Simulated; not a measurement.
# CaMn2As2

Level of theory: DFT, r²SCAN, scalar-relativistic, collinear spin; plane waves to 500 eV with PAW datasets, 8×8×4 k-mesh, Gaussian smearing of 0.05 eV. The datasets are the program's generated set soft_2.

```
CELL_PARAMETERS angstrom
4.22528 0.00000 0.00000
-2.11264 3.65920 0.00000
0.00000 0.00000 6.96453
ATOMIC_POSITIONS crystal
As 0.66667 0.33333 0.74164
As 0.33333 0.66667 0.25836
Ca 0.00000 0.00000 0.00000
Mn 0.33333 0.66667 0.62021
Mn 0.66667 0.33333 0.37979
```

The chain of runs began from a structure of the Materials Project database, expanded in volume; all values here are this work's own. Such entries can be computed or ordered models and not known phases.

Magnetic state: antiferromagnetic, site spin moments Mn 4.05, -4.05 μB.

The cell has space group P-3m1 (read at 0.01 Å). In it the stress is -0.02, -0.02, 0.06, 0.00, 0.00, 0.00 GPa, so the shape isn't fully relaxed, and the largest force component 0.006 eV/Å. Each change below starts from this cell, without further relaxation. Stress is in GPa, positive in compression, in the order xx, yy, zz, yz, xz, xy; energies are counted from the cell above.

What happens when atom 3 (Ca) is moved by 0.05 Å along y?

The energy changes by 4.0 meV per cell, and the force on it along the shift is -0.161 eV/Å (−F/u = 3.22 eV/Å²). Stress: -0.01, 0.00, 0.09, 0.02, 0.00, 0.00. The gap on the mesh goes from 0.39 eV to 0.37 eV.
```
atom  Fx (eV/Å)      Fy      Fz
 As1      0.000   0.069  -0.010
 As2      0.000   0.076   0.011
 Ca3      0.000  -0.161   0.000
 Mn4      0.000   0.009   0.004
 Mn5      0.000   0.008  -0.004
```

What stress follows from an engineering strain of 1 % in yz, atoms carried along?

0.10, -0.12, 0.06, -0.44, 0.00, 0.00 GPa; the energy changes by 1.5 meV per cell.
```
atom  Fx (eV/Å)      Fy      Fz
 As1      0.000  -0.019  -0.006
 As2      0.000   0.019   0.006
 Ca3      0.000   0.000   0.000
 Mn4      0.000   0.019   0.004
 Mn5      0.000  -0.019  -0.004
```
The change of the stress over the strain gives a clamped-atom stiffness of about 44 GPa for this component.
In a harmonic crystal the energy would rise by V(½Cε² − σ₀ε), with σ₀ the stress of the unstrained cell, = 1.5 meV, which matches.

All atoms and the cell are disturbed at random:
```xyz
5
Lattice="4.2640 0.0182 0.0199 -2.1163 3.6883 -0.0517 0.0328 -0.0794 7.0312" Properties=species:S:1:pos:R:3 pbc="T T T"
As    2.1911    1.3267    5.3236
As   -0.1022    2.4150    1.6797
Ca    0.1753   -0.0536    0.0241
Mn    0.0059    2.3187    4.3351
Mn    2.0911    1.2472    2.6364
```
Give the energy change, the stress and the forces.

402.6 meV per cell; stress 0.08, -1.18, -2.42, 0.42, -0.40, -0.18 GPa. The gap on the mesh goes from 0.39 eV to 0.50 eV. Spin moments: Mn 4.13, -4.17 μB.
| atom | Fx (eV/Å) | Fy | Fz |
| --- | --- | --- | --- |
| As1 | -0.243 | -1.062 | -1.063 |
| As2 | 0.846 | 0.010 | 1.155 |
| Ca3 | -0.722 | 0.584 | -0.188 |
| Mn4 | 0.235 | 0.643 | -0.208 |
| Mn5 | -0.115 | -0.175 | 0.305 |

The run wasn't fully tested for a lower electronic state. Site moments are of spin, integrated over atomic spheres.

The opposed Mn moments of 4.05 μB fit high-spin d⁵ Mn(II), reduced from the ionic limit by covalent mixing with As p states. Electron counting gives the same picture: Ca donates its valence electrons to a Mn–As network, and a gap is compatible with filled As p states and exchange-split Mn d shells.

When Ca moves in the plane, the recoil falls almost wholly on As and hardly on Mn, as expected for a cation held by electrostatics and short-range repulsion from the neighbouring anions. The energy and the restoring force agree with a harmonic well at this amplitude.

The yz shear also produces opposite changes in the xx and yy stresses, a coupling that trigonal symmetry allows. It leaves forces on As and Mn, while inversion symmetry keeps Ca force-free; letting the sublattices relax would therefore lower the shear stiffness below 44 GPa.

In the random distortion, the wider gap and larger moments probably reflect weaker Mn–As hybridization in the expanded cell, but volume, shear and atomic displacements can't be separated there.

Time and hardware: 4 timed runs behind this (inputs of 5 atoms) took 52 s to 2 min of wall time each, on 4 threads of Arm Neoverse V2. Launch command: `dft run input.yaml --threads 4 --pin off --max-ram 7168MiB --backend cpu --events-out ev --progress --plain --runs-dir out`. The hosts were shared, and the program was a development build.
